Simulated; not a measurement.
# CsCdF3 (Pm-3m): equation of state with a fit

Where is the equilibrium volume of CsCdF3 (Pm-3m), and how stiff is it? Wanted for CsCdF3 (Pm-3m): an equation of state with a fit.

All numbers are computed with an electronic-structure code through its Python package. Level of theory: DFT PBEsol, plane waves, PAW.

### 1 Starting point

The structure is cubic, space group Pm-3m (No. 221). Conventional cell: a = 4.487 Å, b = 4.487 Å, c = 4.487 Å, α = 90.00°, β = 90.00°, γ = 90.00°. Around Cs (site symmetry m-3m) lie 12 F at 3.17 Å. Cd (site symmetry m-3m) is surrounded by 6 F at 2.24 Å. Around F (site symmetry 4/mmm) lie 2 Cd at 2.24 Å and 4 Cs at 3.17 Å.

The script holds or builds the structure itself.

### 2 The code

Contents of cscdf3.py:

```python
"""Bulk modulus of CsCdF3 from an E(V) curve."""

import dft as az
import numpy as np

vectors0 = np.array([
    [4.486811, 0.0, 0.0],
    [0.0, 4.486811, 0.0],
    [0.0, 0.0, 4.486811],
])
sites = [
    ("Cs", [0.0, 0.0, 0.0]),
    ("Cd", [0.5, 0.5, 0.5]),
    ("F", [0.0, 0.5, 0.5]),
    ("F", [0.5, 0.0, 0.5]),
    ("F", [0.5, 0.5, 0.0]),
]


def crystal_on(cell):
    crystal = az.Crystal(lattice=az.Lattice.of(cell))
    for symbol, position in sites:
        crystal = crystal.atom(symbol, position)
    return crystal


def main() -> None:
    # scale the volume, keep shape and fractions
    volumes, energies, pressures = [], [], []
    for scale in np.linspace(0.92, 1.08, 7):
        cell = vectors0 * scale ** (1 / 3)
        calc = crystal_on(cell).calculation()
        calc = calc.functional("PBEsol")
        calc = calc.basis(510).occupations("fermi_dirac", width=0.05)
        calc = calc.kpoints(6, 6, 6).stress()
        r = calc.run().report
        volumes.append(abs(np.linalg.det(cell)) / len(sites))
        energies.append(r["free_energy_ev"] / len(sites))
        pressures.append(np.trace(r["stress_gpa"]) / 3)
        print(f"V = {volumes[-1]:8.4f} A^3/atom  F = {energies[-1]:.5f} eV/atom  P = {pressures[-1]:8.3f} GPa")

    # third-order Birch-Murnaghan: a cubic in V^(-2/3)
    x = np.array(volumes) ** (-2 / 3)
    poly = np.polynomial.Polynomial.fit(x, energies, 3).convert()
    roots = poly.deriv().roots()
    x0 = min((r.real for r in roots if abs(r.imag) < 1e-9 and poly.deriv(2)(r.real) > 0), key=lambda r: abs(r - x.mean()))
    v0 = x0 ** -1.5
    b0 = 4 / 9 * poly.deriv(2)(x0) * v0 ** (-7 / 3) * 160.21766
    b1 = 4 + 2 / 3 * x0 * poly.deriv(3)(x0) / poly.deriv(2)(x0)
    print(f"V0 = {v0:.4f} A^3/atom, B0 = {b0:.1f} GPa, dB/dP = {b1:.2f}")


if __name__ == "__main__":
    main()
```

### 3 What the engine is handed

The package turns the script's settings into the engine's input (first run):

```yaml
crystal:
  lattice:
    - [4.363822243955852, 0.0, 0.0]
    - [0.0, 4.363822243955852, 0.0]
    - [0.0, 0.0, 4.363822243955852]
  atoms:
    - { symbol: Cs, position: [0.0, 0.0, 0.0] }
    - { symbol: Cd, position: [0.5, 0.5, 0.5] }
    - { symbol: F, position: [0.0, 0.5, 0.5] }
    - { symbol: F, position: [0.5, 0.0, 0.5] }
    - { symbol: F, position: [0.5, 0.5, 0.0] }
basis:
  ecutwfc: 510.0
kpoints:
  mp_grid:
    grid: [6, 6, 6]
hamiltonian:
  xc: pbesol
scf:
  occupations:
    method: fermi_dirac
    width: 0.05
output:
  stress: true
```

### 4 Running it

Run with:

```bash
$ python cscdf3.py
```

Output:

```text
V =  16.6200 A^3/atom  F = -3234.99491 eV/atom  P =    4.901 GPa
V =  17.1017 A^3/atom  F = -3235.00609 eV/atom  P =    2.598 GPa
V =  17.5835 A^3/atom  F = -3235.01088 eV/atom  P =    0.645 GPa
V =  18.0652 A^3/atom  F = -3235.01026 eV/atom  P =   -1.014 GPa
V =  18.5470 A^3/atom  F = -3235.00503 eV/atom  P =   -2.422 GPa
V =  19.0287 A^3/atom  F = -3234.99591 eV/atom  P =   -3.616 GPa
V =  19.5104 A^3/atom  F = -3234.98347 eV/atom  P =   -4.628 GPa
V0 = 17.7613 A^3/atom, B0 = 62.4 GPa, dB/dP = 5.04
```

Wall time 27 s (1 thread of Arm Neoverse V2, shared host); peak memory 0.47 GiB.

### 5 What changed from run to run

The engine's inputs for some of the other runs:

Run 3, against run 1:

```diff
@@ -3,3 +3,3 @@
-    - [4.363822243955852, 0.0, 0.0]
-    - [0.0, 4.363822243955852, 0.0]
-    - [0.0, 0.0, 4.363822243955852]
+    - [4.4465683748081375, 0.0, 0.0]
+    - [0.0, 4.4465683748081375, 0.0]
+    - [0.0, 0.0, 4.4465683748081375]
```

Run 4, against run 1:

```diff
@@ -3,3 +3,3 @@
-    - [4.363822243955852, 0.0, 0.0]
-    - [0.0, 4.363822243955852, 0.0]
-    - [0.0, 0.0, 4.363822243955852]
+    - [4.486811, 0.0, 0.0]
+    - [0.0, 4.486811, 0.0]
+    - [0.0, 0.0, 4.486811]
```

Run 6, against run 1:

```diff
@@ -3,3 +3,3 @@
-    - [4.363822243955852, 0.0, 0.0]
-    - [0.0, 4.363822243955852, 0.0]
-    - [0.0, 0.0, 4.363822243955852]
+    - [4.565199053640674, 0.0, 0.0]
+    - [0.0, 4.565199053640674, 0.0]
+    - [0.0, 0.0, 4.565199053640674]
```

### 6 What each run gave

From the records of these 7 runs:

```
run  volume (Å³/atom)  energy from run 3 (meV/atom)  pressure (GPa)  SCF cycles  CPU time (s)
  1            16.620                         15.97            4.90           7           3.5
  2            17.102                          4.79            2.60           7           3.4
  3            17.583                          0.00            0.64           7           3.5
  4            18.065                          0.62           -1.01           7           3.5
  5            18.547                          5.85           -2.42           7           3.7
  6            19.029                         14.98           -3.62           7           3.6
  7            19.510                         27.41           -4.63           7           3.7
```

### 7 Outcome

```
                      quantity           value
                 runs compared               7
               range of energy  27.41 meV/atom
lowest point, volume (Å³/atom)          17.583
      equilibrium volume (fit)   17.76 Å³/atom
            bulk modulus (fit)          62 GPa
```

What this shows: A third-order Birch-Murnaghan fit through the 7 points has its minimum at 17.76 Å³ an atom, 1.7 % below the typed cell, with a bulk modulus of 62 GPa and dB/dP = 5.0. From that minimum the energy rises by 16.3 meV an atom on the compressed side and 27.8 meV on the expanded side. Reading the output:
- Pressure is positive in compression.
- The structure comes from a database of computed cells and needn't be a stable or known phase.
